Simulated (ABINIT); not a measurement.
# ZrC (Fm-3m) in ABINIT: notebook, part 2 of 2

ABINIT 10.8.3 (patched build). Earlier steps stand in the parts before.

### Step 3. Band structure, BLYP, spin-orbit coupling, no magnetisation

run.abi reads:

```
# Datasets: ground state, then fixed potential
ndtset 2

# Pseudopotentials
pp_dirpath "./"
pseudos "Zr.GGA_PBE-JTH.xml, C.GGA_PBE-JTH.xml"

# Structure
acell 3.344615075 3.344615075 3.344615075 Angstrom
rprim
     0.0000000000     0.7071067812     0.7071067812
     0.7071067812     0.0000000000     0.7071067812
     0.7071067812     0.7071067812     0.0000000000
ntypat 2
znucl 40 6
natom 2
typat 1 2
xred
     0.5000000000     0.5000000000     0.5000000000
     0.0000000000     0.0000000000     0.0000000000

# Plane-wave basis
ecut 20.0
pawecutdg 40.0

# Exchange and correlation
ixc -106131

# Bands and occupations
occopt 3
tsmear 0.05 eV

# Spin
nspinor 2
nspden 1
pawspnorb 1

# SCF cycle
nstep 100

# Output
iomode 3
prtwf 0
prteig 0
prtebands 0
enunit 1
prtden1 1
prtvha1 1
prtvclmb1 1
prtpot1 1

# Dataset 1
kptopt1 4
ngkpt1 10 10 10
nshiftk1 1
shiftk1 0.0 0.0 0.0
nband1 24
tolvrs1 1.0e-9

# Dataset 2: bands along G-X-W-K-G-L-U-W-L-K
iscf2 -2
getden2 1
nband2 32
nbdbuf2 2
tolwfr2 1.0e-12
kptopt2 -9
ndivsm2 8
prteig2 1
kptbounds2
     0.0000000000     0.0000000000     0.0000000000
     0.5000000000     0.0000000000     0.5000000000
     0.5000000000     0.2500000000     0.7500000000
     0.3750000000     0.3750000000     0.7500000000
     0.0000000000     0.0000000000     0.0000000000
     0.5000000000     0.5000000000     0.5000000000
     0.6250000000     0.2500000000     0.6250000000
     0.5000000000     0.2500000000     0.7500000000
     0.5000000000     0.5000000000     0.5000000000
     0.3750000000     0.3750000000     0.7500000000
```

Potentials or basis: JTH PAW PBE v2.0.

Run with:

```
abinit run.abi > log 2>&1
```

run.abo:

```text
.Version 10.8.3 of ABINIT
 DATASET    1 : space group F4 3 2 (#209); Bravais cF (face-center cubic)
================================================================================
 Values of the parameters that define the memory need for DATASET  1.
     intxc =       0    ionmov =       0      iscf =      17    lmnmax =      18
     lnmax =       6     mgfft =      27  mpssoang =       3    mqgrid =    3001
     natom =       2  nloc_mem =       2    nspden =       1   nspinor =       2
    nsppol =       1      nsym =      24    n1xccc =       1    ntypat =       2
    occopt =       3   xclevel =       2
       mpw =         779          nfft =       19683          nkpt =          55
 PAW method is used; the additional fine FFT grid is defined by:
   mgfftf=        36    nfftf =     46656
================================================================================
================================================================================

 DATASET    2 : space group F4 3 2 (#209); Bravais cF (face-center cubic)
================================================================================
 Values of the parameters that define the memory need for DATASET  2.
     intxc =       0    ionmov =       0      iscf =      -2    lmnmax =      18
     lnmax =       6     mgfft =      27  mpssoang =       3    mqgrid =    3001
     natom =       2  nloc_mem =       2    nspden =       1   nspinor =       2
    nsppol =       1      nsym =      24    n1xccc =       1    ntypat =       2
    occopt =       3   xclevel =       2
       mpw =         778          nfft =       19683          nkpt =         139
[... 2567 lines left out ...]
   2.57261    2.57261    8.61706    8.61706    9.62824    9.62824   10.05726   10.05726
  13.82093   13.82093   16.35652   16.35652   16.92646   16.92646   19.05660   19.05660
  19.51725   19.51725   23.62034   23.62034   24.47192   24.47192   25.73423   25.73423
 kpt# 138, nband= 32, wtk=  1.00000, kpt=  0.3839  0.3839  0.7321 (reduced coord)
 -36.39571  -36.39571  -15.75209  -15.75209  -14.16626  -14.16626  -13.93236  -13.93236
   2.48735    2.48735    8.80065    8.80065    9.66140    9.66140   10.18998   10.18998
  13.59533   13.59533   16.43942   16.43942   16.99254   16.99254   19.02690   19.02690
  19.23872   19.23872   23.82447   23.82447   24.25816   24.25816   25.86741   25.86741
 kpt# 139, nband= 32, wtk=  1.00000, kpt=  0.3750  0.3750  0.7500 (reduced coord)
 -36.39470  -36.39470  -15.75424  -15.75424  -14.16658  -14.16658  -13.93761  -13.93761
   2.41274    2.41274    8.95994    8.95994    9.68605    9.68605   10.32086   10.32086
  13.38299   13.38299   16.53168   16.53168   17.04108   17.04108   18.95191   18.95191
  19.06912   19.06912   23.79901   23.79901   24.13782   24.13782   26.11181   26.11181

== END DATASET(S) ==============================================================
================================================================================

 -outvars: echo values of variables after computation  --------
            acell      6.3204064883E+00  6.3204064883E+00  6.3204064883E+00 Bohr
           etotal1    -5.3269615026E+01
            fcart1    -0.0000000000E+00 -0.0000000000E+00 -0.0000000000E+00
                      -0.0000000000E+00 -0.0000000000E+00 -0.0000000000E+00
            rprim      0.0000000000E+00  7.0710678120E-01  7.0710678120E-01
                       7.0710678120E-01  0.0000000000E+00  7.0710678120E-01
                       7.0710678120E-01  7.0710678120E-01  0.0000000000E+00
           strten1    -1.3916113098E-04 -1.3916113098E-04 -1.3916113098E-04
                       0.0000000000E+00  0.0000000000E+00  0.0000000000E+00
           xangst      2.3650000000E+00  2.3650000000E+00  2.3650000000E+00
                       0.0000000000E+00  0.0000000000E+00  0.0000000000E+00
             xred      5.0000000000E-01  5.0000000000E-01  5.0000000000E-01
                       0.0000000000E+00  0.0000000000E+00  0.0000000000E+00
 Calculation completed.
```

Results:

| Item | Value |
| --- | --- |
| Free energy | -1449.5401 eV |
| Pressure | 4.1 GPa |
| Band gap on the k mesh | none (metal or under the smearing width) |
| Valence electrons inside the program's atomic spheres | Zr 9.04; C 2.43 |

Levels at the corners of the path, in eV from the Fermi level:
| point | band 13 | band 14 | band 15 | band 16 | band 17 | band 18 | band 19 | band 20 |
| --- | --- | --- | --- | --- | --- | --- | --- | --- |
| Γ | 0.90 | 0.90 | 0.90 | 0.90 | 1.05 | 1.05 | 1.05 | 1.05 |
| X | -1.58 | -1.58 | -0.02 | -0.02 | 0.09 | 0.09 | 4.24 | 4.24 |
| W | -2.31 | -2.31 | -2.17 | -2.17 | 3.18 | 3.18 | 3.20 | 3.20 |
| K | -2.20 | -2.20 | -1.56 | -1.56 | 1.50 | 1.50 | 4.65 | 4.65 |
| Γ | 0.90 | 0.90 | 0.90 | 0.90 | 1.05 | 1.05 | 1.05 | 1.05 |
| L | -2.89 | -2.89 | -2.87 | -2.87 | 4.27 | 4.27 | 4.28 | 4.28 |
| U | -2.20 | -2.20 | -1.56 | -1.56 | 1.50 | 1.50 | 4.65 | 4.65 |
| W | -2.31 | -2.31 | -2.17 | -2.17 | 3.18 | 3.18 | 3.20 | 3.20 |
| L | -2.89 | -2.89 | -2.87 | -2.87 | 4.27 | 4.27 | 4.28 | 4.28 |
| K | -2.20 | -2.20 | -1.56 | -1.56 | 1.50 | 1.50 | 4.65 | 4.65 |

Caveat: the PAW data sets were made with another functional, which shifts forces and pressure a little.

### Step 4. Equation of state, PBE+D3

run.abi reads:

```
# Datasets: one volume each
ndtset 7
getwfk -1
scalecart1 3*0.9795861087
scalecart2 3*0.9864848297
scalecart3 3*0.9932883884
scalecart4 3*1.0000000000
scalecart5 3*1.0066227096
scalecart6 3*1.0131594038
scalecart7 3*1.0196128224

# Pseudopotentials
pp_dirpath "./"
pseudos "Zr.GGA_PBE-JTH.xml, C.GGA_PBE-JTH.xml"

# Structure
acell 3*1.0 Angstrom
rprim
     0.0000000000     2.3650000000     2.3650000000
     2.3650000000     0.0000000000     2.3650000000
     2.3650000000     2.3650000000     0.0000000000
ntypat 2
znucl 40 6
natom 2
typat 1 2
xred
     0.5000000000     0.5000000000     0.5000000000
     0.0000000000     0.0000000000     0.0000000000

# Plane-wave basis
ecut 20.0
pawecutdg 40.0

# k points
kptopt 1
ngkpt 10 10 10
nshiftk 1
shiftk 0.0 0.0 0.0

# Exchange and correlation
ixc 11
vdw_xc 6

# Bands and occupations
nband 12
occopt 3
tsmear 0.05 eV

# SCF cycle
nstep 100
tolvrs 1.0e-9

# Output
iomode 3
prtwf 1
prtden 0
prteig 0
prtebands 0
enunit 2
```

Run with:

```
abinit run.abi > log 2>&1
```

It converged, with:

```yaml
Equilibrium_volume: 12.81 Å³/atom
Bulk_modulus: 235 GPa
Pressure_derivative_of_the_bulk_modulus: 4.4
```

Energy against volume, from the lowest point:
| volume (Å³/atom) | energy (meV/atom) |
| --- | --- |
| 12.434 | 7.62 |
| 12.699 | 0.00 |
| 12.963 | 0.69 |
| 13.228 | 8.79 |
| 13.493 | 23.93 |
| 13.757 | 44.78 |
| 14.022 | 71.11 |

Caveat: pressures at fixed basis lie under the slope of the energies.

### Step 5. Equation of state, PBEsol

Edit run.abi of step 4 so:

```diff
@@ -16,7 +16,7 @@
 # Structure
-acell 3*1.0 Angstrom
+acell 3.344615075 3.344615075 3.344615075 Angstrom
 rprim
-     0.0000000000     2.3650000000     2.3650000000
-     2.3650000000     0.0000000000     2.3650000000
-     2.3650000000     2.3650000000     0.0000000000
+     0.0000000000     0.7071067812     0.7071067812
+     0.7071067812     0.0000000000     0.7071067812
+     0.7071067812     0.7071067812     0.0000000000
 ntypat 2
@@ -30,4 +30,4 @@
 # Plane-wave basis
-ecut 20.0
-pawecutdg 40.0
+ecut 408.170794 eV
+pawecutdg 30.0
 
@@ -40,4 +40,3 @@
 # Exchange and correlation
-ixc 11
-vdw_xc 6
+ixc -116133
```

Potentials or basis: JTH PAW PBE v2.0.

Run with:

```
abinit run.abi > log 2>&1
```

run.abo:

```text
.Version 10.8.3 of ABINIT
 DATASET    1 : space group Fm -3 m (#225); Bravais cF (face-center cubic)
================================================================================
 Values of the parameters that define the memory need for DATASET  1.
     intxc =       0    ionmov =       0      iscf =      17    lmnmax =      18
     lnmax =       6     mgfft =      24  mpssoang =       3    mqgrid =    3001
     natom =       2  nloc_mem =       2    nspden =       1   nspinor =       1
    nsppol =       1      nsym =      48    n1xccc =       1    ntypat =       2
    occopt =       3   xclevel =       2
       mpw =         483          nfft =       13824          nkpt =          47
 PAW method is used; the additional fine FFT grid is defined by:
   mgfftf=        32    nfftf =     32768
================================================================================
================================================================================
[... 71 lines left out ...]
 DATASET    7 : space group Fm -3 m (#225); Bravais cF (face-center cubic)
================================================================================
 Values of the parameters that define the memory need for DATASET  7.
     intxc =       0    ionmov =       0      iscf =      17    lmnmax =      18
     lnmax =       6     mgfft =      24  mpssoang =       3    mqgrid =    3001
     natom =       2  nloc_mem =       2    nspden =       1   nspinor =       1
    nsppol =       1      nsym =      48    n1xccc =       1    ntypat =       2
    occopt =       3   xclevel =       2
       mpw =         537          nfft =       13824          nkpt =          47
 PAW method is used; the additional fine FFT grid is defined by:
[... 1446 lines left out ...]
            acell      6.3204064883E+00  6.3204064883E+00  6.3204064883E+00 Bohr
           etotal1    -5.3298171586E+01
           etotal2    -5.3298555767E+01
           etotal3    -5.3298330889E+01
           etotal4    -5.3297563371E+01
           etotal5    -5.3296304506E+01
           etotal6    -5.3294626926E+01
           etotal7    -5.3292540294E+01
            fcart1    -0.0000000000E+00 -0.0000000000E+00 -0.0000000000E+00
                      -0.0000000000E+00 -0.0000000000E+00 -0.0000000000E+00
            fcart2    -0.0000000000E+00 -0.0000000000E+00 -0.0000000000E+00
                      -0.0000000000E+00 -0.0000000000E+00 -0.0000000000E+00
            fcart3    -0.0000000000E+00 -0.0000000000E+00 -0.0000000000E+00
                      -0.0000000000E+00 -0.0000000000E+00 -0.0000000000E+00
            fcart4    -0.0000000000E+00 -0.0000000000E+00 -0.0000000000E+00
                      -0.0000000000E+00 -0.0000000000E+00 -0.0000000000E+00
            fcart5    -0.0000000000E+00 -0.0000000000E+00 -0.0000000000E+00
                      -0.0000000000E+00 -0.0000000000E+00 -0.0000000000E+00
[... 38 lines left out ...]
                       0.0000000000E+00  0.0000000000E+00  0.0000000000E+00
           xangst1     2.3167211471E+00  2.3167211471E+00  2.3167211471E+00
                       0.0000000000E+00  0.0000000000E+00  0.0000000000E+00
           xangst2     2.3330366223E+00  2.3330366223E+00  2.3330366223E+00
                       0.0000000000E+00  0.0000000000E+00  0.0000000000E+00
           xangst3     2.3491270386E+00  2.3491270386E+00  2.3491270386E+00
                       0.0000000000E+00  0.0000000000E+00  0.0000000000E+00
           xangst4     2.3650000000E+00  2.3650000000E+00  2.3650000000E+00
                       0.0000000000E+00  0.0000000000E+00  0.0000000000E+00
           xangst5     2.3806627082E+00  2.3806627082E+00  2.3806627082E+00
                       0.0000000000E+00  0.0000000000E+00  0.0000000000E+00
           xangst6     2.3961219900E+00  2.3961219900E+00  2.3961219900E+00
                       0.0000000000E+00  0.0000000000E+00  0.0000000000E+00
           xangst7     2.4113843250E+00  2.4113843250E+00  2.4113843250E+00
                       0.0000000000E+00  0.0000000000E+00  0.0000000000E+00
             xred      5.0000000000E-01  5.0000000000E-01  5.0000000000E-01
                       0.0000000000E+00  0.0000000000E+00  0.0000000000E+00
 Calculation completed.
```

Results:

| Property | Result |
| --- | --- |
| Equilibrium volume | 12.73 Å³/atom |
| Bulk modulus | 237 GPa |
| Pressure derivative of the bulk modulus | 4.3 (rough: it moves with the points fitted) |

Energy against volume, from the lowest point:
| volume (Å³/atom) | energy (meV/atom) |
| --- | --- |
| 12.434 | 5.23 |
| 12.699 | 0.00 |
| 12.963 | 3.06 |
| 13.228 | 13.50 |
| 13.493 | 30.63 |
| 13.757 | 53.45 |
| 14.022 | 81.84 |

Caveat: the cutoff is too short for stress, so the log's stress isn't used; pressures at fixed basis lie under the slope of the energies; the PAW data sets were made with another functional, which shifts forces and pressure a little.

### Step 6. Equation of state, revPBE+D3(BJ)

run.abi reads:

```
ndtset 7
getwfk -1
scalecart1 3*0.9795861087
scalecart2 3*0.9864848297
scalecart3 3*0.9932883884
scalecart4 3*1.0000000000
scalecart5 3*1.0066227096
scalecart6 3*1.0131594038
scalecart7 3*1.0196128224

pp_dirpath "./"
pseudos "Zr.GGA_PBE-JTH.xml, C.GGA_PBE-JTH.xml"

acell 3*1.0 Angstrom
rprim
     0.0000000000     2.3650000000     2.3650000000
     2.3650000000     0.0000000000     2.3650000000
     2.3650000000     2.3650000000     0.0000000000
ntypat 2
znucl 40 6
natom 2
typat 1 2
xred
     0.5000000000     0.5000000000     0.5000000000
     0.0000000000     0.0000000000     0.0000000000

ecut 20.0
pawecutdg 40.0

kptopt 1
ngkpt 10 10 10
nshiftk 1
shiftk 0.0 0.0 0.0

ixc 14
vdw_xc 7

nband 12
occopt 3
tsmear 0.05 eV

nstep 100
tolvrs 1.0e-9

iomode 3
prtwf 1
prtden 0
prteig 0
prtebands 0
enunit 2
```

Potentials or basis: JTH PAW PBE v2.0.

Run with:

```
abinit run.abi > log 2>&1
```

Results (log left out):

* Equilibrium volume: 12.63 Å³/atom
* Bulk modulus: 237 GPa
* Pressure derivative of the bulk modulus: 4.3

Energy against volume, from the lowest point:
```csv
volume (Å³/atom),energy (meV/atom)
12.434,1.94
12.699,0.00
12.963,5.98
13.228,19.00
13.493,38.70
13.757,63.81
14.022,94.16
```

Caveat: pressures at fixed basis lie under the slope of the energies; the PAW data sets were made with another functional, which shifts forces and pressure a little.

### Step 7. Overview

| task | level | spin | cutoff (eV) | fine-grid cutoff | gap on the mesh (eV) | pressure (GPa) | V0 of scaled cells (Å³/atom) | B0 (GPa) |
| --- | --- | --- | --- | --- | --- | --- | --- | --- |
| band structure | BLYP | off | 544 | 1088.46 eV | none | 4.1 | - | - |
| band structure | BLYP | SOC, no magnetisation | 544 | 1088.46 eV | none | 4.1 | - | - |
| equation of state | PBE+D3 | off | 544 | 1088.46 eV | - | - | 12.81 | 235 |
| equation of state | PBEsol | off | 408 | 816.342 eV | - | - | 12.73 | 237 |
| equation of state | revPBE+D3(BJ) | off | 544 | 1088.46 eV | - | - | 12.63 | 237 |

Alike in all rows: potentials or basis JTH PAW PBE v2.0; cell as given; k mesh 10 × 10 × 10; smearing fermi-dirac 0.05 eV.

Caveats: the PAW data sets were made with another functional, which shifts forces and pressure a little (some runs); pressures at fixed basis lie under the slope of the energies (some runs).

Total energies depend on the potentials used, so only differences within one code and one set of settings carry meaning.
